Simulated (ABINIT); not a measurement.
Runs of ABINIT 10.8.3 (patched build) on HfS2. Symmetry: P-3m1, No. 164, trigonal system. Conventional cell: a = 3.640 Å, b = 3.640 Å, c = 6.056 Å, α = 90.00°, β = 90.00°, γ = 120.00°. Around Hf (site symmetry -3m) lie 6 S at 2.54 Å. S (site symmetry 3m) is surrounded by 3 Hf at 2.54 Å. The cell is a database's computed one.

| level | potentials or basis | k mesh | cutoff (eV) | smearing | fine-grid cutoff | most SCF steps | gap on the mesh (eV) | pressure (GPa) | largest force (eV/Å) |
| --- | --- | --- | --- | --- | --- | --- | --- | --- | --- |
| AM05 | JTH PAW PBE v2.0 | 8 × 8 × 5 | 653 | fermi-dirac 0.05 eV | 1251.72 eV | - | 1.15 | -1.5 | 0.13 |
| RPBE | JTH PAW PBE v2.0 | 8 × 8 × 5 | 653 | fermi-dirac 0.05 eV | 1251.72 eV | - | (b) | 3.7 | 0.27 |
| PBEsol | JTH PAW PBE v2.0 | 8 × 8 × 5 | 653 | fermi-dirac 0.05 eV | 1251.72 eV | - | 1.13 | -1.7 | 0.05 |
| PBE0 | SPMS NC PBE v1.0 | 6 × 6 × 4 | 490 | fixed | - | 60 | (a) | 0.5 | - |
| LDA | JTH PAW PBE v2.0 | 8 × 8 × 5 | 653 | fermi-dirac 0.05 eV | 1251.72 eV | - | 1.06 | -4.1 | 0.23 |

Alike in all rows: task single point; no spin polarisation; cell as given.

Question: Fill in the values left out.

Answer: (a) 2.80; (b) 1.29.

Caveats: spin-orbit coupling is left out, which moves the levels of the heavy elements; the PAW data sets were made with another functional, which shifts forces and pressure a little (some runs); an odd mesh through Γ misses points on the zone boundary, where band edges often lie (some runs); this functional lacks dispersion, which binds the layers, so the pressure and a relaxed spacing across them are unreliable (some runs); the potentials were made for another functional, which shifts forces and pressure (some runs).

A k mesh can miss the band edges, and the runs leave out spin-orbit coupling on Hf.

Runs at the PBE level aren't shown here.

Wall time of the runs with 3 atoms in the input: LDA single point, 55 s on one thread; RPBE single point, 57 s on one thread; AM05 single point, 64 s on one thread; PBEsol single point, 64 s on one thread; PBE0 single point, 30 min on 8 MPI ranks. They ran on Arm Neoverse V2 or Intel Xeon 6975P-C (Granite Rapids). Launch command of the longest: `mpirun --bind-to none -np 8 abinit run.abi > log 2>&1`. The times give a sense of scale, and aren't a controlled comparison. The hosts were shared with other jobs, which can slow a run.
